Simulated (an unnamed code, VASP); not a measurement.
# TaN: VASP beside the unnamed code

The input INCAR:

```
PREC     = Accurate       # precision mode
ENCUT    = 600            # plane-wave cutoff, eV
EDIFF    = 1E-6           # SCF threshold, eV
ISMEAR   = -1             # smearing method
SIGMA    = 0.05           # smearing width, eV
LREAL    = False          # projectors in reciprocal space
LASPH    = True           # aspherical terms in the spheres
NELM     = 80             # most SCF steps
ALGO     = Normal         # electronic algorithm
ISIF     = 3              # what is computed and relaxed
LWAVE    = False          # write WAVECAR
LCHARG   = False          # write CHGCAR
GGA      = RP             # functional
IVDW     = 13             # dispersion correction
IBRION   = 2              # ionic algorithm
NSW      = 40             # ionic steps
EDIFFG   = -0.01          # ionic threshold
```

KPOINTS

```
Automatic mesh
0
Gamma
  7 7 4
```

POSCAR

```
TaN
1.0
    2.9217699809      0.0000000000      0.0000000000
   -1.4608849905      2.5303270275      0.0000000000
    0.0000000000      0.0000000000      5.9165150000
Ta N
2 2
Direct
    0.0000000000      0.0000000000      0.5000000000
    0.0000000000      0.0000000000      0.0000000000
    0.3333333333      0.6666666667      0.2500000000
    0.6666666667      0.3333333333      0.7500000000
```

File input.yaml:

```yaml
crystal:
  lattice:
    - [2.9217699809, 0.0, 0.0]
    - [-1.4608849905, 2.5303270275, 0.0]
    - [0.0, 0.0, 5.916515]
  atoms:
    - { symbol: Ta, position: [0.0, 0.0, 0.5] }
    - { symbol: Ta, position: [0.0, 0.0, 0.0] }
    - { symbol: "N", position: [0.3333333333, 0.6666666667, 0.25] }
    - { symbol: "N", position: [0.6666666667, 0.3333333333, 0.75] }
hamiltonian:
  xc: rpbe
  pseudopotentials: { kind: paw }
  dispersion: d4
kpoints:
  mp_grid: { grid: [7, 7, 4] }
scf:
  occupations: { method: fermi_dirac, width: 0.05 }
output:
  forces: true
  stress: true
  eigenvalues: true
relax:
  f_tol: 0.01
  max_steps: 40
  cell: { stress_tol: 0.05 }
```

The cell comes from a database or a generator and needn't be the stable form of this composition.

Alike in both runs: task relaxation of cell and atoms; functional RPBE; dispersion D4; k mesh 7 × 7 × 4; occupations fermi-dirac, width 0.05 eV; no spin polarisation.

|  | VASP | unnamed code |
| --- | --- | --- |
| version | VASP 6.6.1 | unnamed code |
| potentials or method | VASP PAW PBE potentials, release 64 (Ta_pv, N) | unnamed-code PAW |
| plane-wave cutoff (eV) | 600 | 420 |
| valence electrons in the cell | 32 | 36 |

```tsv
	VASP	unnamed code	unnamed code less VASP
gap on the k mesh at the Fermi level, each at its own relaxed structure (eV)	none	none	-
relaxed volume (Å³/atom)	10.73	10.71	-0.020
relaxed cell length with the largest relative difference (Å)	5.904	5.901	-0.0037
energy change over the relaxation (meV/atom)	-4	-5	-0.8
```

A gap of «none» marks a metal or a gap that the smearing closes. The two sets of potentials don't hold the same shells in valence.

Caveats: pairwise dispersion overbinds metals, which lowers pressure and volume; the PAW data sets were made with another functional, which shifts forces and pressure a little (VASP); the plane-wave basis is chosen anew once the cell has moved, so the energies of steps on either side of that aren't comparable (unnamed code); the pressure holds a Pulay correction of +0.4 GPa for the finite cutoff (unnamed code); the PAW data sets come from PBE, with cores solved anew for the run's functional, which leaves a small shift of forces and pressure (unnamed code). Spin-orbit coupling is left out, which matters for the levels of Ta.

Time and hardware:

|  | VASP | unnamed code |
| --- | --- | --- |
| wall time | not given | 6.3 s |
| run on | 1 core | 2 threads |
| processor | Intel Xeon Platinum 8375C (Ice Lake) | Arm Neoverse V2 |
| launch command | `mpirun -np 1 vasp_std > vasp.out` | `dft run input.yaml --threads 2 --pin off --max-ram 5632MiB --backend cpu --events-out ev --progress --plain --runs-dir out` |

Each time is that of a single run on a shared host, so it is rough. The unnamed code's time covers its whole relaxation, of 7 steps. The unnamed code was a development build.
